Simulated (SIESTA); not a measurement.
Runs of SIESTA 5.4.2 on K2S. The structure is cubic, space group Fm-3m (No. 225). Conventional cell: a = 7.414 Å, b = 7.414 Å, c = 7.414 Å, α = 90.00°, β = 90.00°, γ = 90.00°. K (site symmetry -43m) is surrounded by 4 S at 3.21 Å. S (site symmetry m-3m) is surrounded by 8 K at 3.21 Å. The cell is a database's computed one.

```csv
task,level,potentials or basis,broadening (eV),window to (eV),polarisation,direction,optical mesh offset,gap on the mesh (eV),pressure (GPa)
optical spectrum,PBE,"PseudoDojo 0.4 standard (PBE files), DZP (energy shift 0.003 Ry; two zetas on semicore shells; d shell added on K)",0.2 eV,40 eV,unpolarized,0.0 0.0 1.0,true,2.44,0.4
single point,PBE,"PseudoDojo 0.4 standard (PBE files), DZP (energy shift 0.003 Ry; two zetas on semicore shells; d shell added on K)",-,-,-,-,-,2.44,0.4
band structure,PBE,"PseudoDojo 0.4 standard (PBE files), DZP (energy shift 0.003 Ry; two zetas on semicore shells; d shell added on K)",-,-,-,-,-,2.44,0.4
band structure,PBEsol,"PseudoDojo 0.4 standard (PBEsol files), DZP (energy shift 0.003 Ry; two zetas on semicore shells; d shell added on K)",-,-,-,-,-,(a),-0.6
band structure,LDA,"PseudoDojo 0.4 standard (LDA files), DZP (energy shift 0.003 Ry; two zetas on semicore shells; d shell added on K)",-,-,-,-,-,2.17,-1.8
```

Alike in all rows: no spin polarisation; cell as given; k mesh 6 × 6 × 6; smearing fermi-dirac 0.05 eV; grid cutoff 800 Ry; energy shift 0.003 Ry.

Question: Fill in the values left out.

Answer: (a) 2.34.

Caveats: the basis of atomic orbitals isn't converged, which shifts pressures, moduli and gaps; the basis holds too few empty states to meet the f-sum rule, so the spectrum is short of weight at high energy (some runs); spectra need much finer meshes, so this one isn't converged (some runs); independent-particle spectra lack excitons (some runs).

A k mesh can miss the band edges.

Time and hardware: 5 timed runs behind this (inputs of 3 atoms) took 51 to 69 s of wall time each (median 57 s), on one thread of Arm Neoverse V2. Of these: LDA band structure, 51 s; PBE band structure, 52 s; PBE single point, 57 s; PBEsol band structure, 59 s. Launch command of the longest: `siesta < K2S.fdf > K2S.out 2>&1`. This isn't a like-for-like benchmark. The hosts were shared with other jobs, which can slow a run.
